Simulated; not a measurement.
Debugging a calculation of NbAs2

The input below was meant for crystalline NbAs2, with r2SCAN, plane waves and PAW.

```yaml
crystal:
  lattice:
    - [4.684, -1.698, 0.0]
    - [4.684, 1.698, 0.0]
    - [-3.83093, 0.0, 6.79326]
  atoms:
    - { symbol: Nb, position: [0.1574, 0.1574, 0.1965] }
    - { symbol: Nb, position: [0.8426, 0.8426, 0.8035] }
    - { symbol: As, position: [0.4059, 0.4059, 0.1084] }
    - { symbol: As, position: [0.5941, 0.5941, 0.8916] }
    - { symbol: As, position: [0.86, 0.86, 0.472] }
    - { symbol: As, position: [0.14, 0.14, 0.528] }
basis:
  ecutwfc: 500
kpoints:
  mp_grid: { grid: [12, 12, 6] }
hamiltonian:
  xc: r2scan
scf:
  occupations: { method: gaussian, width: 0.1 }
output:
  forces: true
  stress: true
  eigenvalues: true
magnetization:
  spin_orbit: true
```

Command:

```bash
dft run input.yaml --threads 1 --pin off --max-ram 2560MiB --backend cpu --events-out ev --progress --plain --runs-dir out
```

From the log:

```text
Error: inconsistent input (magnetization.spin_orbit, magnetization.noncollinear): true requires noncollinear: true — spin–orbit coupling acts on 2-spinor wavefunctions; set both flags
```

**Question.** Which fault does the input hold?
A. A cutoff far under the potentials' need
B. An SCF threshold too tight for the iterations allowed
C. Spin-orbit coupling without non-collinear spin
D. A functional's name that the program doesn't know
E. Lattice vectors in bohr read as angstrom

**Answer.** C. The coupling acts on two-component spinors. The cure is the spin-orbit key removed, as no coupling was intended (to keep it, non-collinear spin must be switched on).

Mended input, as a difference:

```diff
-magnetization:
-  spin_orbit: true
```

With the mended input the run converges and gives no gap, a pressure of 1.25 GPa.

The mended run took 5.4 min on 1 thread of AMD EPYC (Zen 3), on a shared host, peak memory 1.5 GiB.